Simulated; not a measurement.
**SrO2: a relaxation**

Aim: relax the cell and atoms of SrO2.

Program: an electronic-structure code. Level of theory: DFT PBE, scalar-relativistic, plane waves, PAW. These are calculated values, not measurements.

## Step 1: The system as given

The structure is tetragonal, space group I4/mmm (No. 139). Conventional cell: a = 3.550 Å, b = 3.550 Å, c = 6.550 Å, α = 90.00°, β = 90.00°, γ = 90.00°. Sr (site symmetry 4/mmm) has 10 O at 2.60 Å as nearest neighbours. Around O (site symmetry 4mm) lie 1 O at 1.35 Å.

Coordinates:

```
CELL_PARAMETERS angstrom
-1.77500 1.77500 3.27500
1.77500 -1.77500 3.27500
1.77500 1.77500 -3.27500
ATOMIC_POSITIONS crystal
Sr 0.00000 0.00000 0.00000
O 0.39700 0.39700 0.00000
O 0.60300 0.60300 0.00000
```

Source of the structure: the Crystallography Open Database.

## Step 2: Probe: one point at the start

input.yaml

```yaml
crystal:
  lattice:
    - [-1.775, 1.775, 3.275]
    - [1.775, -1.775, 3.275]
    - [1.775, 1.775, -3.275]
  atoms:
    - { symbol: Sr, position: [0.0, 0.0, 0.0] }
    - { symbol: O, position: [0.397, 0.397, 0.0] }
    - { symbol: O, position: [0.603, 0.603, 0.0] }
basis:
  ecutwfc: 420
kpoints:
  mp_grid: { grid: [8, 8, 8] }
hamiltonian:
  xc: pbe
scf:
  occupations: { method: gaussian, width: 0.1 }
output:
  forces: true
  stress: true
  eigenvalues: true
```

The run is started by

```bash
$ dft run input.yaml --threads 4 --pin off --max-ram 9216MiB --backend cpu --events-out ev --progress --plain --runs-dir out
```

Standard output, cut to the lines that bear on the results:

```text
Warning: RAYON_NUM_THREADS=4 ignored (pool sized by the plan → 4); use --threads N
[...]
Pseudopotentials: kind: paw
Pseudopotential: Sr, paw, valence charge 10, recommended cutoff 420 eV (normal), Sr.paw
Pseudopotential: O, paw, valence charge 6, recommended cutoff 420 eV (normal), O.paw
Functional definition: PBE
[...]
Crystal: 3 atoms, lattice volume = 41.273 Å³
Basis set: ecut = 420 eV, 795 PW (Γ), exchange–correlation on 60×60×60 points (8 copies of the dense FFT grid, shifted against one another)
Bands: 15, of which v1, the nominal top of the filled ones, is band 11 counted from 1 (10 counted from 0)
Symmetry: 16 space group operations
Space group: I4/mmm (ITA 139), of the structure as read, at distance tolerance 3.5e-5 Å
[...]
SCF converged after 6 iterations
Free energy (F): -4679.440263 eV
[...]
E sigma→0 (E₀):  -4679.440263 eV
Fermi energy:    10.332150 eV
[...]
--- Forces (eV/Å), atoms counted from 1 ---
  atom   1  Sr     0.00000000    -0.00000000    -0.00000000
  atom   2  O     -0.00000000     0.00000000    -5.02193529
  atom   3  O      0.00000000     0.00000000     5.02193529
[...]
--- Stress (GPa, compression-positive) ---
        2.300871      -0.000000      -0.000000
       -0.000000       2.300871       0.000000
       -0.000000       0.000000      26.892638
  P = ⅓ Tr σ = 10.4981 GPa (104.981 kbar)
--- Band table (eV; the first three rows and the last of 59) ---
  k-point 0: bands = ["-24.9220", "-14.1679", "-6.7479", "-6.7479", "-6.7204", "-4.9886", "1.6587", "4.2147", "4.2147", "7.9650", "7.9650", "12.5461", "13.4607", "16.0713", "16.3033"]
[...]
```

Wall time 0.64 s (4 threads of an x86-64 CPU, shared host); peak memory 0.46 GiB.

From the probe: pressure 10.5 GPa, largest force 5.02 eV/Å, gap on this mesh 2.26 eV. With stress or forces this large, a rough relaxation on a coarse mesh goes ahead of the careful one.

## Step 3: A loose first relaxation

input.yaml, as its differences from that of step 2:

```diff
@@ -21 +21,6 @@
   eigenvalues: true
+relax:
+  adjacent_minimum: "off"
+  f_tol: 0.05
+  max_steps: 80
+  cell: { stress_tol: 0.5 }
```

The run is started by

```bash
$ dft run input.yaml --threads 4 --pin off --max-ram 9216MiB --backend cpu --events-out ev --progress --plain --runs-dir out
```

Standard output:

```text
Warning: RAYON_NUM_THREADS=4 ignored (pool sized by the plan → 4); use --threads N
Engine: dft, x86_64-unknown-linux-gnu
[... 4 set-up lines as earlier in the session ...]
  parameter kappa = 0.804
  parameter beta = 0.06672455060314922
  exchange = pbe_x(kappa = kappa, mu = beta*pi^2/3)
  correlation = pbe_c(beta = beta)
Crystal: 3 atoms, lattice volume = 41.273 Å³
Basis set: ecut = 420 eV, 795 PW (Γ), exchange–correlation on 60×60×60 points (8 copies of the dense FFT grid, shifted against one another)
Bands: 15, of which v1, the nominal top of the filled ones, is band 11 counted from 1 (10 counted from 0)
[... 2 set-up lines as earlier in the session ...]
k-points: 59 of 512
Non-local potential: Sr, projectors of the file, l = 0: 3, l = 1: 2, l = 2: 2
Non-local potential: O, projectors of the file, l = 0: 2, l = 1: 2, l = 2: 1
PAW form: soft (Blöchl's): semilocal exchange-correlation on the pseudo side does not see the compensation charge
PAW one-centre angular grid: Sr, 110 points (default); XC on 64 Gauss nodes
PAW one-centre angular grid: O, 110 points (default); XC on 64 Gauss nodes
Initial density: superposition of atomic densities (neutral atoms: chi_scale 0, normalization atom), corrected by the library's trained network
Initial wavefunctions: pseudopotential atomic-orbital guess
Functional: x = pbe(κ = 0.804, μ = 0.2195149727645171), c = pbe(β = 0.06672455060314922)
SCF iter   1: F=—  HF=-4679.436969 eV  |F-HF|=—  |Δ(HF+E_count)|=         —  Δρ=3.88e-3  dr2=3.95e-3  ethr=1.77e-3  ⟨swp⟩=6.3  Hψ=5972  notcnv=0
preconditioner: auto → none  [insulator: Δε(μ)=2.270 eV  Ē_g=16.609 eV  σ=0.100 eV  W_gap=1.00  n_scr=10 (ndim 8)  ℏωp=25.8 eV  f_vac=0.000  D(μ)=0.00/eV (n_scr^D=0)  ε∞_Penn≈3.4]
SCF iter   2: F=—  HF=-4679.439593 eV  |F-HF|=—  |Δ(HF+E_count)|=   2.62e-3  Δρ=1.87e-3  dr2=6.31e-4  ethr=1.80e-5  ⟨swp⟩=2.3  Hψ=1679  notcnv=0
SCF iter   3: F=—  HF=-4679.440042 eV  |F-HF|=—  |Δ(HF+E_count)|=   4.49e-4  Δρ=7.85e-4  dr2=9.28e-5  ethr=2.87e-6  ⟨swp⟩=2.0  Hψ=1184  notcnv=0
SCF iter   4: F=—  HF=-4679.440263 eV  |F-HF|=—  |Δ(HF+E_count)|=   2.21e-4  Δρ=1.40e-4  dr2=7.72e-6  ethr=4.22e-7  ⟨swp⟩=2.2  Hψ=1389  notcnv=0
SCF iter   5: F=—  HF=-4679.440263 eV  |F-HF|=—  |Δ(HF+E_count)|=   4.26e-7  Δρ=2.78e-5  dr2=3.78e-7  ethr=3.51e-8  ⟨swp⟩=2.3  Hψ=1282  notcnv=0
SCF iter   6: F=-4679.440263 eV  HF=-4679.440263 eV  |F-HF|=1.11e-9  |Δ(HF+E_count)|=   1.51e-8  Δρ=3.91e-6  dr2=3.27e-9  ethr=4.55e-10  ⟨swp⟩=7.6  Hψ=4783  notcnv=0
SCF 1 converged in 6 iterations: F = -4679.440263 eV  dr2 = 3.27e-9
relax step   1: F+E_penalty+E_count = -4679.44026286 eV  Δ(F+E_penalty+E_count) = +0.000e0 eV  max|allowed force component| = 5.022e0 eV/Å  Δτ_max = 0.0000 Å  P = +10.498 GPa  Ω = 41.273 Å³  (6 SCF iters, dr2 threshold 1.00e-7 eV, accepted)
Crystal: 3 atoms, lattice volume = 42.721 Å³
Initial density: handed on by an earlier stage of this run
Initial wavefunctions: those handed on with the density
iter 1 solved again at ethr=1.12e-4 eV; its pass at ethr=3.10e-3 eV (dr2=2.45e-2 eV) is discarded
SCF iter   1: F=—  HF=-4679.692744 eV  |F-HF|=—  |Δ(HF+E_count)|=         —  Δρ=1.32e-2  dr2=2.48e-2  ethr=1.12e-4  ⟨swp⟩=1.0  Hψ=6039  notcnv=0
preconditioner: auto → none  [insulator: Δε(μ)=2.531 eV  Ē_g=16.107 eV  σ=0.100 eV  W_gap=1.00  n_scr=10 (ndim 8)  ℏωp=25.4 eV  f_vac=0.001  D(μ)=0.00/eV (n_scr^D=0)  ε∞_Penn≈3.5]
SCF iter   2: F=—  HF=-4679.687350 eV  |F-HF|=—  |Δ(HF+E_count)|=   5.39e-3  Δρ=5.46e-3  dr2=2.27e-3  ethr=1.12e-4  ⟨swp⟩=2.0  Hψ=1202  notcnv=0
SCF iter   3: F=—  HF=-4679.687807 eV  |F-HF|=—  |Δ(HF+E_count)|=   4.57e-4  Δρ=1.50e-3  dr2=1.38e-4  ethr=1.03e-5  ⟨swp⟩=2.3  Hψ=1494  notcnv=0
SCF iter   4: F=—  HF=-4679.687943 eV  |F-HF|=—  |Δ(HF+E_count)|=   1.35e-4  Δρ=1.57e-4  dr2=2.86e-6  ethr=6.27e-7  ⟨swp⟩=2.6  Hψ=1349  notcnv=0
iter 5 did not close the SCF: its close was put off for the readings that it lacked (scf_convergence_deferred on its scf_iter line)
SCF iter   5: F=-4679.687944 eV  HF=-4679.687944 eV  |F-HF|=5.71e-8  |Δ(HF+E_count)|=   1.31e-6  Δρ=3.33e-5  dr2=2.22e-7  ethr=1.30e-8  ⟨swp⟩=2.0  Hψ=1190  notcnv=0
SCF iter   6: F=-4679.687944 eV  HF=-4679.687944 eV  |F-HF|=3.98e-9  |Δ(HF+E_count)|=   1.17e-7  Δρ=7.14e-6  dr2=9.11e-9  ethr=1.01e-9  ⟨swp⟩=3.1  Hψ=3757  notcnv=0
SCF 2 converged in 6 iterations: F = -4679.687944 eV  dr2 = 9.11e-9
relax step   2: F+E_penalty+E_count = -4679.68794439 eV  Δ(F+E_penalty+E_count) = -2.477e-1 eV  max|allowed force component| = 2.187e0 eV/Å  Δτ_max = 0.0264 Å  P = +3.296 GPa  Ω = 42.721 Å³  energy of the carried Pulay correction = -5.435e-3 eV  (6 SCF iters, dr2 threshold 3.00e-7 eV, accepted)
Crystal: 3 atoms, lattice volume = 42.298 Å³
Basis set: ecut = 420 eV, 803 PW (Γ), exchange–correlation on 60×60×60 points (8 copies of the dense FFT grid, shifted against one another)
iter 1 solved again at ethr=1.36e-4 eV; its pass at ethr=3.10e-3 eV (dr2=3.00e-2 eV) is discarded
SCF iter   1: F=—  HF=-4679.776124 eV  |F-HF|=—  |Δ(HF+E_count)|=         —  Δρ=1.23e-2  dr2=2.94e-2  ethr=1.36e-4  ⟨swp⟩=1.0  Hψ=6161  notcnv=0
preconditioner: auto → none  [insulator: Δε(μ)=2.797 eV  Ē_g=15.886 eV  σ=0.100 eV  W_gap=1.00  n_scr=10 (ndim 8)  ℏωp=25.5 eV  f_vac=0.000  D(μ)=0.00/eV (n_scr^D=0)  ε∞_Penn≈3.6]
SCF iter   2: F=—  HF=-4679.767753 eV  |F-HF|=—  |Δ(HF+E_count)|=   8.37e-3  Δρ=4.79e-3  dr2=1.70e-3  ethr=1.33e-4  ⟨swp⟩=2.0  Hψ=1332  notcnv=0
SCF iter   3: F=—  HF=-4679.767834 eV  |F-HF|=—  |Δ(HF+E_count)|=   8.04e-5  Δρ=1.70e-3  dr2=1.56e-4  ethr=7.74e-6  ⟨swp⟩=2.0  Hψ=1446  notcnv=0
SCF iter   4: F=—  HF=-4679.767923 eV  |F-HF|=—  |Δ(HF+E_count)|=   8.95e-5  Δρ=1.54e-4  dr2=2.69e-6  ethr=7.09e-7  ⟨swp⟩=2.0  Hψ=1476  notcnv=0
iter 5 did not close the SCF: its close was put off for the readings that it lacked (scf_convergence_deferred on its scf_iter line)
SCF iter   5: F=-4679.767924 eV  HF=-4679.767924 eV  |F-HF|=2.49e-8  |Δ(HF+E_count)|=   5.69e-7  Δρ=2.87e-5  dr2=9.20e-8  ethr=1.22e-8  ⟨swp⟩=2.0  Hψ=1180  notcnv=0
SCF iter   6: F=-4679.767924 eV  HF=-4679.767924 eV  |F-HF|=1.25e-9  |Δ(HF+E_count)|=   4.92e-8  Δρ=4.42e-6  dr2=1.81e-9  ethr=4.18e-10  ⟨swp⟩=2.9  Hψ=3435  notcnv=0
SCF 3 converged in 6 iterations: F = -4679.767924 eV  dr2 = 1.81e-9
relax step   3: F+E_penalty+E_count = -4679.76792386 eV  Δ(F+E_penalty+E_count) = -7.998e-2 eV  max|allowed force component| = 4.056e-1 eV/Å  Δτ_max = 0.0220 Å  P = +2.049 GPa  Ω = 42.298 Å³  energy of the carried Pulay correction = -3.864e-3 eV  (6 SCF iters, dr2 threshold 3.00e-7 eV, accepted)
Crystal: 3 atoms, lattice volume = 43.329 Å³
Basis set: ecut = 420 eV, 827 PW (Γ), exchange–correlation on 60×60×60 points (8 copies of the dense FFT grid, shifted against one another)
iter 1 solved again at ethr=1.72e-5 eV; its pass at ethr=3.10e-3 eV (dr2=3.79e-3 eV) is discarded
SCF iter   1: F=—  HF=-4679.772551 eV  |F-HF|=—  |Δ(HF+E_count)|=         —  Δρ=3.32e-3  dr2=3.85e-3  ethr=1.72e-5  ⟨swp⟩=1.5  Hψ=5975  notcnv=0
preconditioner: auto → none  [insulator: Δε(μ)=3.036 eV  Ē_g=15.754 eV  σ=0.100 eV  W_gap=1.00  n_scr=10 (ndim 8)  ℏωp=25.2 eV  f_vac=0.001  D(μ)=0.00/eV (n_scr^D=0)  ε∞_Penn≈3.6]
SCF iter   2: F=—  HF=-4679.771091 eV  |F-HF|=—  |Δ(HF+E_count)|=   1.46e-3  Δρ=9.09e-4  dr2=1.60e-4  ethr=1.72e-5  ⟨swp⟩=2.0  Hψ=1201  notcnv=0
SCF iter   3: F=—  HF=-4679.771117 eV  |F-HF|=—  |Δ(HF+E_count)|=   2.66e-5  Δρ=3.09e-4  dr2=1.42e-5  ethr=7.27e-7  ⟨swp⟩=2.4  Hψ=1331  notcnv=0
SCF iter   4: F=—  HF=-4679.771130 eV  |F-HF|=—  |Δ(HF+E_count)|=   1.29e-5  Δρ=5.22e-5  dr2=7.96e-7  ethr=6.45e-8  ⟨swp⟩=2.6  Hψ=1500  notcnv=0
iter 5 did not close the SCF: its close was put off for the readings that it lacked (scf_convergence_deferred on its scf_iter line)
SCF iter   5: F=-4679.771131 eV  HF=-4679.771131 eV  |F-HF|=2.09e-8  |Δ(HF+E_count)|=   3.83e-7  Δρ=1.15e-5  dr2=2.19e-8  ethr=3.62e-9  ⟨swp⟩=2.1  Hψ=1210  notcnv=0
SCF iter   6: F=-4679.771131 eV  HF=-4679.771131 eV  |F-HF|=2.69e-10  |Δ(HF+E_count)|=   2.58e-8  Δρ=1.62e-6  dr2=1.23e-9  ethr=9.96e-11  ⟨swp⟩=2.2  Hψ=3189  notcnv=0
SCF 4 converged in 6 iterations: F = -4679.771131 eV  dr2 = 1.23e-9
relax step   4: F+E_penalty+E_count = -4679.77113082 eV  Δ(F+E_penalty+E_count) = -3.207e-3 eV  max|allowed force component| = 2.315e-2 eV/Å  Δτ_max = 0.0000 Å  P = -0.460 GPa  Ω = 43.329 Å³  energy of the carried Pulay correction = -7.660e-3 eV  (6 SCF iters, dr2 threshold 3.00e-7 eV, accepted)
Crystal: 3 atoms, lattice volume = 43.109 Å³
Basis set: ecut = 420 eV, 819 PW (Γ), exchange–correlation on 60×60×60 points (8 copies of the dense FFT grid, shifted against one another)
iter 1 solved again at ethr=5.81e-7 eV; its pass at ethr=3.10e-3 eV (dr2=1.28e-4 eV) is discarded
SCF iter   1: F=—  HF=-4679.772500 eV  |F-HF|=—  |Δ(HF+E_count)|=         —  Δρ=6.56e-4  dr2=1.63e-4  ethr=5.81e-7  ⟨swp⟩=3.1  Hψ=5917  notcnv=0
preconditioner: auto → none  [insulator: Δε(μ)=3.042 eV  Ē_g=15.764 eV  σ=0.100 eV  W_gap=1.00  n_scr=10 (ndim 8)  ℏωp=25.3 eV  f_vac=0.000  D(μ)=0.00/eV (n_scr^D=0)  ε∞_Penn≈3.6]
SCF iter   2: F=—  HF=-4679.772468 eV  |F-HF|=—  |Δ(HF+E_count)|=   3.15e-5  Δρ=2.51e-4  dr2=1.20e-5  ethr=5.81e-7  ⟨swp⟩=2.6  Hψ=1411  notcnv=0
SCF iter   3: F=—  HF=-4679.772467 eV  |F-HF|=—  |Δ(HF+E_count)|=   1.10e-6  Δρ=8.57e-5  dr2=1.04e-6  ethr=5.47e-8  ⟨swp⟩=2.0  Hψ=1508  notcnv=0
iter 4 did not close the SCF: its close was put off for the readings that it lacked (scf_convergence_deferred on its scf_iter line)
SCF iter   4: F=-4679.772467 eV  HF=-4679.772467 eV  |F-HF|=3.25e-9  |Δ(HF+E_count)|=   2.69e-7  Δρ=1.13e-5  dr2=3.37e-8  ethr=4.75e-9  ⟨swp⟩=2.4  Hψ=1444  notcnv=0
iter 5 did not close the SCF: its close was put off for the readings that it lacked (scf_convergence_deferred on its scf_iter line)
SCF iter   5: F=-4679.772467 eV  HF=-4679.772467 eV  |F-HF|=1.76e-9  |Δ(HF+E_count)|=   1.20e-8  Δρ=2.69e-6  dr2=1.49e-9  ethr=1.53e-10  ⟨swp⟩=2.0  Hψ=1181  notcnv=0
SCF iter   6: F=-4679.772467 eV  HF=-4679.772467 eV  |F-HF|=2.73e-11  |Δ(HF+E_count)|=   2.04e-9  Δρ=4.17e-7  dr2=4.97e-11  ethr=6.77e-12  ⟨swp⟩=1.3  Hψ=2535  notcnv=0
SCF 5 converged in 6 iterations: F = -4679.772467 eV  dr2 = 4.97e-11
relax step   5: F+E_penalty+E_count = -4679.77246746 eV  Δ(F+E_penalty+E_count) = -1.337e-3 eV  max|allowed force component| = 1.050e-2 eV/Å  Δτ_max = 0.0006 Å  P = -0.028 GPa  Ω = 43.109 Å³  energy of the carried Pulay correction = -6.860e-3 eV  (6 SCF iters, dr2 threshold 3.00e-7 eV, accepted)
Initial wavefunctions: pseudopotential atomic-orbital guess (no wavefunctions were taken with the density)
iter 1 solved again at ethr=1.65e-6 eV; its pass at ethr=3.10e-3 eV (dr2=3.63e-4 eV) is discarded
SCF iter   1: F=—  HF=-4679.779604 eV  |F-HF|=—  |Δ(HF+E_count)|=         —  Δρ=3.94e-4  dr2=8.98e-6  ethr=1.65e-6  ⟨swp⟩=3.5  Hψ=8279  notcnv=0
preconditioner: auto → none  [insulator: Δε(μ)=3.043 eV  Ē_g=15.767 eV  σ=0.100 eV  W_gap=1.00  n_scr=10 (ndim 8)  ℏωp=25.3 eV  f_vac=0.000  D(μ)=0.00/eV (n_scr^D=0)  ε∞_Penn≈3.6]
SCF iter   2: F=—  HF=-4679.779694 eV  |F-HF|=—  |Δ(HF+E_count)|=   9.06e-5  Δρ=1.78e-4  dr2=1.65e-6  ethr=4.08e-8  ⟨swp⟩=2.0  Hψ=1481  notcnv=0
SCF iter   3: F=—  HF=-4679.779715 eV  |F-HF|=—  |Δ(HF+E_count)|=   2.09e-5  Δρ=4.09e-5  dr2=9.38e-8  ethr=7.48e-9  ⟨swp⟩=2.7  Hψ=1495  notcnv=0
iter 4 did not close the SCF: its close was put off for the readings that it lacked (scf_convergence_deferred on its scf_iter line)
SCF iter   4: F=-4679.779716 eV  HF=-4679.779716 eV  |F-HF|=2.19e-9  |Δ(HF+E_count)|=   1.10e-6  Δρ=3.26e-6  dr2=1.29e-9  ethr=4.26e-10  ⟨swp⟩=2.0  Hψ=1475  notcnv=0
iter 5 did not close the SCF: its close was put off for the readings that it lacked (scf_convergence_deferred on its scf_iter line)
SCF iter   5: F=-4679.779716 eV  HF=-4679.779716 eV  |F-HF|=3.09e-11  |Δ(HF+E_count)|=   2.34e-9  Δρ=6.25e-7  dr2=8.01e-11  ethr=5.86e-12  ⟨swp⟩=2.6  Hψ=1429  notcnv=0
SCF iter   6: F=-4679.779716 eV  HF=-4679.779716 eV  |F-HF|=1.82e-12  |Δ(HF+E_count)|=  5.18e-11  Δρ=6.97e-8  dr2=9.85e-13  ethr=1.00e-12  ⟨swp⟩=2.1  Hψ=3104  notcnv=0
SCF 6 converged in 6 iterations: F = -4679.779716 eV  dr2 = 9.85e-13
relax step   6: F+E_penalty+E_count = -4679.77971613 eV  Δ(F+E_penalty+E_count) = -7.249e-3 eV  max|allowed force component| = 2.550e-3 eV/Å  Δτ_max = 0.0000 Å  P = +0.252 GPa  Ω = 43.109 Å³  stress off target by 2.92e-1 GPa  SCF on the basis re-selected at this cell (its energy is not comparable with the rows above)  (6 SCF iters)
basis re-selected at this cell: Δ(F+E_penalty+E_count) = -7.249e-3 eV, ΔP = +0.280 GPa vs the last step (what re-selecting the basis moved, of the pressure what is left beyond the Pulay correction that the steps carried, after the strain that the cell walked since its last selection, with what the two solves' SCF thresholds leave and, on support functions, any second-order correction that the steps lacked; it is no measure of the basis error at this ecutwfc). This SCF's stress stands 2.92e-1 GPa from its target on what of the cell is left free (relax.cell.stress_tol is 5.00e-1 GPa) and its largest allowed force component is 2.55e-3 eV/Å (relax.f_tol is 5.00e-2 eV/Å): within both
SCF converged after 6 iterations
Free energy (F): -4679.779716 eV
Harris-Foulkes:  -4679.779716 eV  (|F-HF|=1.82e-12)
Internal energy: -4679.779716 eV  (E = F + TS)
E sigma→0 (E₀):  -4679.779716 eV
Fermi energy:    9.531276 eV
--- Per-component energies (eV) ---
  E_band       = -85.079056
  E_kinetic    = 594.861459
  E_local      = -1260.001961  (includes V_loc(G=0)·N_el)
  E_nonlocal   = 298.239360
  E_hartree    = 371.978064
  E_xc         = -321.865416
  E_vxc        = -351.578467  (∫ρ·V_xc dr)
  E_paw        = -3009.526391  (= ΣΔE_a)
  E_vpaw       = -110.560383  (= ΣTr[D̂ρ^β])
  E_aug_tail   = 0.004809  (compensation charges beyond the density's cutoff)
  E_ewald      = -1353.469640
  E_smearing   = -0.000000  (= −TS)
  E_closure    = -0.000000  (closes the sum)
  Σ components = -4679.779716   (vs F -4679.779716, Δ=0.00e0)
--- Forces (eV/Å), atoms counted from 1 ---
  atom   1  Sr     0.00000000    -0.00000000     0.00000000
  atom   2  O     -0.00000000    -0.00000000     0.00254980
  atom   3  O      0.00000000    -0.00000000    -0.00254980
  max |Σ_I F_I| component: 1.13e-17 eV/Å
--- Stress (GPa, compression-positive) ---
        0.232445      -0.000000      -0.000000
       -0.000000       0.232445       0.000000
       -0.000000       0.000000       0.291689
  P = ⅓ Tr σ = 0.2522 GPa (2.522 kbar)
--- Band table (eV; the first three rows and the last of 59) ---
  k-point 0: bands = ["-25.5224", "-12.7874", "-7.4045", "-7.3265", "-7.3265", "-6.3398", "1.6339", "4.5670", "4.5670", "6.9205", "6.9205", "11.9977", "12.7403", "12.8512", "15.5098"]
  k-point 1: bands = ["-25.5005", "-12.8651", "-7.4089", "-7.4050", "-7.2066", "-6.3797", "1.7202", "3.9980", "4.5237", "6.7171", "7.2044", "12.6904", "12.7040", "13.6017", "15.5971"]
  k-point 2: bands = ["-25.4500", "-12.9400", "-7.6033", "-7.5100", "-7.2296", "-6.3358", "1.9444", "3.4651", "4.4876", "6.2595", "7.6688", "12.5649", "14.5469", "14.6749", "15.4498"]
  k-point 58: bands = ["-25.4851", "-12.6946", "-8.7987", "-7.4043", "-7.4043", "-5.4441", "2.9647", "4.2809", "4.2809", "8.0121", "8.0121", "11.0701", "11.5072", "14.1616", "16.4344"]
--- Relaxed structure (5 steps of the walk, 5 accepted, 1 SCFs on fresh bases) ---
  F+E_penalty+E_count = -4679.77971613 eV   max|allowed force component| = 2.550e-3 eV/Å   (the final SCF, on the basis selected at the relaxed cell)
  cell:  # Å, volume = 43.1094 Å³
    - [-1.7807396720358284, 1.7807396720358284, 3.3986865332438336]
    - [1.7807396720358284, -1.7807396720358284, 3.3986865332438336]
    - [1.7807396720358284, 1.7807396720358284, -3.3986865332438336]
  atoms:
    - { symbol: Sr, position: [3.585126220007136e-19, 3.5851262200071584e-19, 3.0245237859038992e-33] }
    - { symbol: O, position: [0.38953273490082285, 0.38953273490082285, -1.483358817552147e-33] }
    - { symbol: O, position: [0.6104672650991774, 0.6104672650991774, 8.35397746035106e-34] }
```

It took 4.1 s on 4 threads of an x86-64 CPU, shared host; peak memory 0.48 GiB.

Relaxation path:

```csv
step,energy from step 1 (eV/cell),largest force component (eV/Å),pressure (GPa),volume (Å³)
1,0.0000,5.0219,10.50,41.27
2,-0.2477,2.1866,3.30,42.72
3,-0.3277,0.4056,2.05,42.30
4,-0.3309,0.0232,-0.46,43.33
5,-0.3322,0.0105,-0.03,43.11
6,-0.3395,0.0026,0.25,43.11
```

Step 1 is the start. Step 6 repeats the geometry before it on a plane-wave basis chosen anew for that cell, so its energy need not be comparable with the rows above.

Lengths and angles in the start's conventional setting:

|  | before | after | change |
| --- | --- | --- | --- |
| a (Å) | 3.550 | 3.561 | +0.3 % |
| b (Å) | 3.550 | 3.561 | +0.3 % |
| c (Å) | 6.550 | 6.797 | +3.8 % |
| volume (Å³/atom) | 13.76 | 14.37 | +4.4 % |
| shortest distance (Å) | 1.349 | 1.502 | +11.3 % |
| space group (0.01 Å) | I4/mmm | I4/mmm | same |

The run keeps the 16 symmetry operations of the start, so it could not have lowered the symmetry.

(Part 1 of 3 ends here.)
